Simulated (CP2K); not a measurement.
Write the native input for CP2K 2026.2 that does the following.

```
Task                                : atomic charges
Functional                          : HLE16
Potentials or basis                 : GTH_POTENTIALS Ni GTH-PBE-q18; POTENTIAL_UZH O GTH-PBE-q6; TZVP-MOLOPT-SR-GTH, TZVP-MOLOPT-PBE-GTH basis
Density cutoff                      : 13606 eV
k mesh                              : 11 × 11 × 11
Occupations                         : fermi-dirac, width 0.05 eV
Spin                                : collinear spin, ferromagnetic start
Starting moments                    : [2.0, 0.0] μB
SCF solver                          : diagonalisation with k points
Quickstep method                    : GPW
EPS_DEFAULT                         : 1.0E-9
EPS_SCF                             : 1.0E-6
MAX_SCF                             : 150
SCF_GUESS                           : ATOMIC
k points reduced by the point group : yes
Mesh centred on Gamma               : yes
CHOLESKY                            : OFF
EPS_EIGVAL                          : 1.0E-7
MIXING METHOD                       : PULAY_MIXING
MIXING ALPHA                        : 0.4
NBUFFER                             : 6
NGRIDS                              : 5
Basis sets                          : Ni TZVP-MOLOPT-SR-GTH-q18, O TZVP-MOLOPT-PBE-GTH-q6
Potentials                          : Ni GTH-PBE-q18 of GTH_POTENTIALS, O GTH-PBE-q6 of POTENTIAL_UZH
MULTIPLICITY of the start           : 3
ADDED_MOS                           : [13, 15]
Hirshfeld SHAPE_FUNCTION            : GAUSSIAN
VORONOI_RADII                       : COVALENT
REL_CUTOFF (Ry)                     : 60 Ry
MIXING BETA (1/bohr)                : 1.5 1/bohr
CUTOFF of the grids                 : 1000 Ry
```

The system is NiO.

```xyz
2
Lattice="2.9576 0.0000 0.0000 1.4788 2.5613 0.0000 1.4788 0.8538 2.4148" Properties=species:S:1:pos:R:3 pbc="T T T"
Ni    0.0000    0.0000    0.0000
O     2.9576    1.7075    1.2074
```

The input as run:

nio_charges.inp

```
&GLOBAL
  PROJECT nio_charges
  RUN_TYPE ENERGY_FORCE
  PRINT_LEVEL LOW
&END GLOBAL
&FORCE_EVAL
  METHOD QS
  STRESS_TENSOR ANALYTICAL
  &DFT
    BASIS_SET_FILE_NAME BASIS_MOLOPT_UCL
    BASIS_SET_FILE_NAME BASIS_MOLOPT_UZH
    POTENTIAL_FILE_NAME GTH_POTENTIALS
    UKS T
    MULTIPLICITY 3
    &MGRID
      CUTOFF 1000
      REL_CUTOFF 60
      NGRIDS 5
    &END MGRID
    &QS
      METHOD GPW
      EPS_DEFAULT 1.0E-9
    &END QS
    &KPOINTS
      SCHEME MONKHORST-PACK 11 11 11
      GAMMA_CENTERED T
      SYMMETRY T
      SYMMETRY_BACKEND SPGLIB
    &END KPOINTS
    &SCF
      SCF_GUESS ATOMIC
      EPS_SCF 1.0E-6
      MAX_SCF 150
      ADDED_MOS 13 15
      CHOLESKY OFF
      EPS_EIGVAL 1.0E-7
      &DIAGONALIZATION ON
        ALGORITHM STANDARD
      &END DIAGONALIZATION
      &MIXING ON
        METHOD PULAY_MIXING
        ALPHA 0.4
        BETA 1.5
        NBUFFER 6
      &END MIXING
      &SMEAR ON
        METHOD FERMI_DIRAC
        ELECTRONIC_TEMPERATURE 580.23
      &END SMEAR
    &END SCF
    &XC
      &XC_FUNCTIONAL
        &GGA_XC_HLE16
        &END GGA_XC_HLE16
      &END XC_FUNCTIONAL
    &END XC
    &PRINT
      &KPOINTS ON
      &END KPOINTS
      &MULLIKEN ON
      &END MULLIKEN
      &MO ON
        ENERGIES T
        OCCUPATION_NUMBERS T
        &EACH
          QS_SCF 0
        &END EACH
        ADD_LAST NUMERIC
      &END MO
      &LOWDIN ON
      &END LOWDIN
      &HIRSHFELD ON
        SHAPE_FUNCTION GAUSSIAN
      &END HIRSHFELD
      &VORONOI ON
        VORONOI_RADII COVALENT
      &END VORONOI
    &END PRINT
  &END DFT
  &SUBSYS
    &CELL
      A 2.9575582722 0.0000000000 0.0000000000
      B 1.4787791361 2.5613205969 0.0000000000
      C 1.4787791361 0.8537735323 2.4148362171
      PERIODIC XYZ
    &END CELL
    &COORD
      Ni  0.0000000000 0.0000000000 0.0000000000
      O   2.9575582722 1.7075470646 1.2074181085
    &END COORD
    &KIND Ni
      BASIS_SET TZVP-MOLOPT-SR-GTH-q18
      POTENTIAL GTH-PBE-q18
      MAGNETIZATION 2.0
    &END KIND
    &KIND O
      BASIS_SET TZVP-MOLOPT-PBE-GTH-q6
      POTENTIAL GTH-PBE-q6
      POTENTIAL_FILE_NAME POTENTIAL_UZH
    &END KIND
    &PRINT
      &ATOMIC_COORDINATES ON
      &END ATOMIC_COORDINATES
      &CELL ON
      &END CELL
      &SYMMETRY ON
      &END SYMMETRY
    &END PRINT
  &END SUBSYS
  &PRINT
    &FORCES ON
    &END FORCES
    &STRESS_TENSOR ON
    &END STRESS_TENSOR
  &END PRINT
&END FORCE_EVAL
```

Potentials or basis: GTH_POTENTIALS Ni GTH-PBE-q18; POTENTIAL_UZH O GTH-PBE-q6; TZVP-MOLOPT-SR-GTH, TZVP-MOLOPT-PBE-GTH basis.

The run is started by

```sh
$ OMP_NUM_THREADS=1 cp2k.psmp -i nio_charges.inp -o nio_charges.out
```

It gave:

* Pressure: -24.1 GPa
* Net moment: 2.00 μB per cell
* Absolute moment: 2.16 μB per cell
* Site moments: Ni +1.53; O +0.47 μB
* Mulliken charges: Ni +1.08; O -1.08 e
* Hirshfeld charges: Ni -0.67; O +0.67 e
* Voronoi charges: Ni +0.01; O -0.01 e

Caveat: Hirshfeld charges from Gaussian shapes aren't those from atomic densities; Mulliken charges move with the basis; the potentials were made for a functional far from this one; the potentials were made for another functional, which shifts forces and pressure; the basis of atomic orbitals isn't converged, which shifts pressures, moduli and gaps; a cell with one magnetic atom can't hold antiferromagnetic order, which such compounds often take.

Wall time 9.4 min on 1 thread of Arm Neoverse V2, on a shared host, peak memory 0.45 GiB.
